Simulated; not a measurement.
Runs of the program on CrTe2. The structure is trigonal, space group P-3m1 (No. 164). The conventional cell has a = 3.863 Å, b = 3.863 Å, c = 6.200 Å, α = 90.00°, β = 90.00°, γ = 120.00°. Te (site symmetry 3m) is surrounded by 3 Cr at 2.71 Å. Cr (site symmetry -3m) has 6 Te at 2.71 Å as nearest neighbours. The cell is a database's computed one.

```csv
task,level,k mesh,atoms under strain,points for each segment of the path,mesh quality,gap on the mesh (eV),pressure (GPa),moment (μB),largest force (eV/Å)
elastic constants,PBE,6 × 6 × 4,relaxed,-,not flagged,none,-0.6,2.46,-
band structure,HSEsol,4 × 4 × 3,-,4,coarse,none,-2.1,(a),(b)
band structure,HSE03,4 × 4 × 3,-,4,coarse,none,0.2,2.51,0.01
phonons,PBE,6 × 6 × 4,-,-,not flagged,none,-,2.46,-
```

Alike in all rows: potentials or basis built-in PAW; spin collinear, ferromagnetic start; cell as given; cutoff (eV) 420; smearing fermi-dirac 0.05 eV.

Q: Fill in the values left out.

A: (a) 2.50; (b) 0.13.

Caveats: some runs use coarse meshes; a cell with one magnetic atom can't hold antiferromagnetic order, which such compounds often take; this functional lacks dispersion, which binds the layers, so the pressure and a relaxed spacing across them are unreliable (some runs); the magnetic or orbital state may not be the lowest (some runs); spin-orbit coupling is left out, which moves the levels of the heavy elements (some runs); the PAW data sets come from PBE, with cores solved anew for the run's functional, which leaves a small shift of forces and pressure (some runs); the thresholds are loose for stress (some runs); elastic constants of metals need much finer meshes, so these are rough (some runs).

A k mesh can miss the band edges, and the runs leave out spin-orbit coupling on Te.

A gap of «none» marks a metal or a gap under the smearing width.

Wall-clock times: PBE phonon run, 30 s; PBE elastic-constant run (3 atoms), 67 s; HSE03 band structure (3 atoms), 5.6 min; HSEsol band structure (3 atoms), 6 min. They ran on 2 threads of Intel Xeon 6975P-C (Granite Rapids) or Intel Xeon Platinum 8488C (Sapphire Rapids). Launch command: `dft run input.yaml --threads 2 --pin off --max-ram 5632MiB --backend cpu --events-out ev --progress --plain --runs-dir out`. The times give a sense of scale, and aren't a controlled comparison. The hosts were shared, so the times are rough. The program was a development build.
